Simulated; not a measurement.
# NbRh: course of a relaxation

The calculation used an electronic-structure code, DFT PBEsol, scalar-relativistic, plane waves, PAW. (420 eV cutoff, 14×14×12 k-mesh, Gaussian smearing of 0.10 eV, no spin polarisation)

What was changed: relaxed at 4 GPa.

Input:

```yaml
crystal:
  lattice:
    - [2.811916909, 0.0, 0.0]
    - [0.0, 2.811916909, 0.0]
    - [0.0, 0.0, 3.8145588379]
  atoms:
    - { symbol: Nb, position: [0.0, 0.0, 0.0] }
    - { symbol: Rh, position: [0.5, 0.5, 0.5] }
basis:
  ecutwfc: 420
kpoints:
  mp_grid: { grid: [14, 14, 12] }
hamiltonian:
  xc: pbesol
scf:
  occupations: { method: gaussian, width: 0.1 }
output:
  forces: true
  stress: true
  eigenvalues: true
relax:
  adjacent_minimum: "off"
  f_tol: 0.008
  max_steps: 50
  cell: { stress_tol: 0.08, p_target: 4.0 }
```

F is the free energy. Steps run on the plane waves of an earlier cell, but the last one, and at times one on the way, on a freshly chosen basis, so a repeated geometry can differ a little in energy. The relaxation lowers the enthalpy F + PV at the target pressure, so F itself can rise.

Steps:

```json
{"step": "1", "F − F(1) (eV)": "0.0000", "largest force component (eV/Å)": "0.000", "V (Å³/atom)": "15.081", "P (GPa)": "4.05"}
{"step": "2", "F − F(1) (eV)": "-0.0003", "largest force component (eV/Å)": "0.000", "V (Å³/atom)": "15.087", "P (GPa)": "3.92"}
{"step": "3", "F − F(1) (eV)": "0.0000", "largest force component (eV/Å)": "0.000", "V (Å³/atom)": "15.081", "P (GPa)": "4.02"}
{"step": "4", "F − F(1) (eV)": "0.0000", "largest force component (eV/Å)": "0.000", "V (Å³/atom)": "15.081", "P (GPa)": "4.02"}
```

Relaxed structure:

```cif
data_structure
_symmetry_space_group_name_H-M 'P 1'
_symmetry_Int_Tables_number 1
_cell_length_a 2.8107
_cell_length_b 2.8107
_cell_length_c 3.8180
_cell_angle_alpha 90.000
_cell_angle_beta 90.000
_cell_angle_gamma 90.000
_cell_volume 30.16
loop_
_atom_site_label
_atom_site_type_symbol
_atom_site_fract_x
_atom_site_fract_y
_atom_site_fract_z
_atom_site_occupancy
Nb1 Nb 0.00000 0.00000 0.00000 1
Rh1 Rh 0.50000 0.50000 0.50000 1
```

The structure is tetragonal, space group P4/mmm (No. 123). The conventional cell has a = 2.811 Å, b = 2.811 Å, c = 3.818 Å, α = 90.00°, β = 90.00°, γ = 90.00°. Around Nb (site symmetry 4/mmm) lie 8 Rh at 2.76 Å and 4 Nb at 2.81 Å. Rh (site symmetry 4/mmm) has 8 Nb at 2.76 Å and 4 Rh at 2.81 Å as nearest neighbours.

The run converged. The run took of the order of 30 core-seconds.